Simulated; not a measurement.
Crystal: GaSe.

```
CELL_PARAMETERS angstrom
1.88709 1.08951 8.70470
-1.88709 1.08951 8.70470
0.00000 -2.17902 8.70470
ATOMIC_POSITIONS crystal
Se 0.57597 0.57597 0.57597
Se 0.75767 0.75767 0.75767
Ga 0.95354 0.95354 0.95354
Ga 0.04681 0.04681 0.04681
```

Measurements of this composition are mostly on another form, of space group No. 187.

| Quantity | Value |
| --- | --- |
| Program | unnamed code |
| Task | relaxation of cell and atoms |
| Functional | PBE |
| Potentials or basis | built-in PAW |
| Cutoff | 420 eV (not typed: the program's choice for these potentials) |
| k mesh | 8 × 8 × 8 |
| Occupations | fermi-dirac, width 0.05 eV |
| Spin | no spin polarisation |

At the start: volume 26.85 Å³/atom.

Problem. Where does the relaxation end?

Solution. It ends after 8 steps and the volume is 28.70 Å³/atom (+6.9 %); space group R3m (No. 160, to 0.05 Å).

Step by step:
```csv
step,energy change (eV),largest force (eV/Å),volume (Å³)
1,0.0000,0.2793,107.38
2,-0.0213,0.0355,109.99
3,-0.0219,0.0174,111.27
4,-0.0222,0.0074,111.59
5,-0.0227,0.0168,112.96
6,-0.0228,0.0084,114.16
7,-0.0228,0.0007,114.79
8,-0.0239,0.0006,114.79
```

Final structure:
```cif
data_structure
_symmetry_space_group_name_H-M 'P 1'
_symmetry_Int_Tables_number 1
_cell_length_a 9.3666
_cell_length_b 9.3666
_cell_length_c 9.3666
_cell_angle_alpha 23.506
_cell_angle_beta 23.506
_cell_angle_gamma 23.506
_cell_volume 114.79
loop_
_atom_site_label
_atom_site_type_symbol
_atom_site_fract_x
_atom_site_fract_y
_atom_site_fract_z
_atom_site_occupancy
Se1 Se 0.57875 0.57875 0.57875 1
Se2 Se 0.75492 0.75492 0.75492 1
Ga1 Ga 0.95497 0.95497 0.95497 1
Ga2 Ga 0.04536 0.04536 0.04536 1
```

Caveat: the plane-wave basis is chosen anew once the cell has moved, so the energies of steps on either side of that aren't comparable.

A run of the PBE cell relaxation behind this (4 atoms in its input) took 2.1 min on one thread of Intel Xeon at 2.3 GHz, with a peak memory of 0.52 GiB. Launch command: `dft run input.yaml --threads 1 --pin off --max-ram 3584MiB --backend cpu --events-out ev --progress --plain --runs-dir out`. The host was shared, so the time is rough. The program was a development build.
